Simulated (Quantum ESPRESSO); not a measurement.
Write the native input for Quantum ESPRESSO 7.5 that does the following.

```yaml
Task: dielectric tensor
Functional: LDA
Potentials_or_basis: GBRV 1.5 LDA
Cutoff: 612 eV
Density_cutoff: 4898 eV
k_mesh: 10 × 10 × 4, shifted
Occupations: fermi-dirac, width 0.05 eV
Spin: no spin polarisation
Form_of_the_LDA_correlation: PZ81
Mixing_beta: 0.5
Most_SCF_iterations: 120
SCF_threshold: 8e-10 Ry
```

The system is Si.

```
Si
1.0
     3.83132    0.00000    0.00000
    -1.91566    3.31802    0.00000
     0.00000    0.00000    6.33262
Si
4
Direct
  0.66667 0.33333 0.93699
  0.33333 0.66667 0.43699
  0.66667 0.33333 0.56301
  0.33333 0.66667 0.06301
```

This isn't the form of Si at room conditions, which is diamond.

The input as run:

pw.in

```
&CONTROL
  calculation = 'scf'
  prefix = 'pwscf'
  outdir = './tmp'
  pseudo_dir = './pseudo'
  tprnfor = .true.
  tstress = .true.
  disk_io = 'low'
/
&SYSTEM
  ibrav = 0
  celldm(1) = 8
  nat = 4
  ntyp = 1
  ecutwfc = 45
  ecutrho = 360
  nbnd = 14
  occupations = 'smearing'
  smearing = 'fd'
  degauss = 0.00367493
/
&ELECTRONS
  conv_thr = 8d-10
  electron_maxstep = 120
  mixing_beta = 0.5
/
ATOMIC_SPECIES
Si    28.0850 si_lda_v1.uspp.F.UPF
CELL_PARAMETERS alat
  0.9050175871052   0.0000000000000   0.0000000000000
 -0.4525087935644   0.7837682213152   0.0000000000000
  0.0000000000000   0.0000000000000   1.4958651538947
ATOMIC_POSITIONS crystal
Si     0.6666666667    0.3333333333    0.9369905000
Si     0.3333333333    0.6666666667    0.4369905000
Si     0.6666666667    0.3333333333    0.5630095000
Si     0.3333333333    0.6666666667    0.0630095000
K_POINTS automatic
10 10 4 0 0 1
```

gamma.in

```
&CONTROL
  calculation = 'bands'
  prefix = 'pwscf'
  outdir = './tmp'
  pseudo_dir = './pseudo'
  disk_io = 'low'
  verbosity = 'high'
/
&SYSTEM
  ibrav = 0
  celldm(1) = 8
  nat = 4
  ntyp = 1
  ecutwfc = 45
  ecutrho = 360
  nbnd = 14
  occupations = 'smearing'
  smearing = 'fd'
  degauss = 0.00367493
/
&ELECTRONS
  conv_thr = 1d-08
  electron_maxstep = 120
  mixing_beta = 0.5
  diago_full_acc = .true.
  startingwfc = 'random'
/
ATOMIC_SPECIES
Si    28.0850 si_lda_v1.uspp.F.UPF
CELL_PARAMETERS alat
  0.9050175871052   0.0000000000000   0.0000000000000
 -0.4525087935644   0.7837682213152   0.0000000000000
  0.0000000000000   0.0000000000000   1.4958651538947
ATOMIC_POSITIONS crystal
Si     0.6666666667    0.3333333333    0.9369905000
Si     0.3333333333    0.6666666667    0.4369905000
Si     0.6666666667    0.3333333333    0.5630095000
Si     0.3333333333    0.6666666667    0.0630095000
K_POINTS crystal
1
0.0 0.0 0.0 1
```

scf2.in

```
&CONTROL
  calculation = 'scf'
  prefix = 'pwscf'
  outdir = './tmp'
  pseudo_dir = './pseudo'
  tprnfor = .true.
  tstress = .true.
  disk_io = 'low'
/
&SYSTEM
  ibrav = 0
  celldm(1) = 8
  nat = 4
  ntyp = 1
  ecutwfc = 45
  ecutrho = 360
  nbnd = 14
  occupations = 'fixed'
/
&ELECTRONS
  conv_thr = 1d-13
  electron_maxstep = 120
  mixing_beta = 0.5
  startingpot = 'file'
/
ATOMIC_SPECIES
Si    28.0850 si_lda_v1.uspp.F.UPF
CELL_PARAMETERS alat
  0.9050175871052   0.0000000000000   0.0000000000000
 -0.4525087935644   0.7837682213152   0.0000000000000
  0.0000000000000   0.0000000000000   1.4958651538947
ATOMIC_POSITIONS crystal
Si     0.6666666667    0.3333333333    0.9369905000
Si     0.3333333333    0.6666666667    0.4369905000
Si     0.6666666667    0.3333333333    0.5630095000
Si     0.3333333333    0.6666666667    0.0630095000
K_POINTS automatic
10 10 4 0 0 1
```

ph.in

```
dielectric of Si
&INPUTPH
  prefix = 'pwscf'
  outdir = './tmp'
  tr2_ph = 1d-18
  fildyn = 'dyn'
  niter_ph = 90
  alpha_mix(1) = 0.7
  epsil = .true.
  trans = .false.
  zeu = .true.
/
0.0000000000 0.0000000000 0.0000000000
```

Potentials or basis: GBRV 1.5 LDA.

Command:

```bash
$ OMP_NUM_THREADS=1 pw.x -in pw.in > pw.out
$ OMP_NUM_THREADS=1 pw.x -in gamma.in > gamma.out
$ OMP_NUM_THREADS=1 pw.x -in scf2.in > scf2.out
$ OMP_NUM_THREADS=1 ph.x -in ph.in > ph.out
```

Results of the run:

```json
{
  "Pressure": "-2.1 GPa",
  "Largest force": "0.013 eV/Å",
  "Electronic dielectric tensor (diagonal)": "13.42, 13.42, 14.59",
  "Born charges (mean of the diagonal)": "Si -0.03 e"
}
```

Caveat: the mesh is thin for the dielectric tensor, Born charges and intensities, which usually come out too large; the Born charges break their sum rule by 0.11 e, a sign of too thin a mesh.

Run time: 3.7 min on 1 thread of Arm Neoverse V1, on a shared host, peak memory 0.26 GiB.
